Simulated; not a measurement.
# Polymorphs of Be2Ag

Theory: DFT PBE, scalar-relativistic, plane waves, PAW. Settings: cutoff 420 eV, Γ-centred meshes spaced at most about 0.3 Å⁻¹, and about 0.25 Å⁻¹ or finer for metals (2π included), Gaussian smearing. No spin polarisation.

Energies over the elements count from the elements' standard structures at the same level, with no fitted energy shifts.

All energies are static (0 K, no zero-point motion). Only the structures computed here compete, so a lower one can exist.

Invented guesses and database cells were relaxed alike, and ends that match in structure were merged. ΔE counts from the first row. Coordination counts all near atoms (those within 1.25 times the shortest distance at each site; a plus sign parts nearer from farther groups). The ends were matched against large subsets of the Crystallography Open Database and the Materials Project, so a missing match doesn't prove that a structure is unreported.

```tsv
#	reached from	type and space group	atoms	Å³/atom	coordination	ΔE (meV/atom)	gap on mesh (eV)	in databases
1	a cell as deposited in COD	cubic Laves (C15), Fd-3m (No. 227)	6	11.0	Be 6+6, Ag 16	0	0.00	COD
2	CrB2 type (P6/mmm)	P6/mmm (No. 191)	3	11.5	Be 3+8, Ag 14	229	0.00	no match
3	random cell with space group Ibam	P6/mmm (No. 191)	3	13.5	Be 6+2, Ag 6+2	539	0.00	no match
```

The lowest: Space group Fd-3m (No. 227), cubic, a = 6.408 Å. Be has 6 Be at 2.27 Å and 6 Ag at 2.66 Å; Ag is surrounded by 12 Be at 2.66 Å and 4 Ag at 2.77 Å. Its energy over the elements is +0.02 eV/atom. It is a structure that the Crystallography Open Database (COD) lists.

```
CELL_PARAMETERS angstrom
0.00000 3.20405 3.20405
3.20405 0.00000 3.20405
3.20405 3.20405 0.00000
ATOMIC_POSITIONS crystal
Be 0.12500 0.12500 0.62500
Be 0.12500 0.62500 0.12500
Be 0.12500 0.12500 0.12500
Be 0.62500 0.12500 0.12500
Ag 0.75000 0.75000 0.75000
Ag 0.50000 0.50000 0.50000
```

The second: Space group P6/mmm (No. 191), hexagonal, a = 3.885 Å, c = 2.639 Å. Be is surrounded by 3 Be at 2.24 Å, 6 Ag at 2.60 Å and 2 Be at 2.64 Å; around Ag lie 12 Be at 2.60 Å and 2 Ag at 2.64 Å. Counting all near atoms, the first has Be 6+6, Ag 16 and the second has Be 3+8, Ag 14. Cells relaxed within their symmetry can be saddle points. Some structure types and database cells were kept out of the candidates from the start, so a known form may be missing.
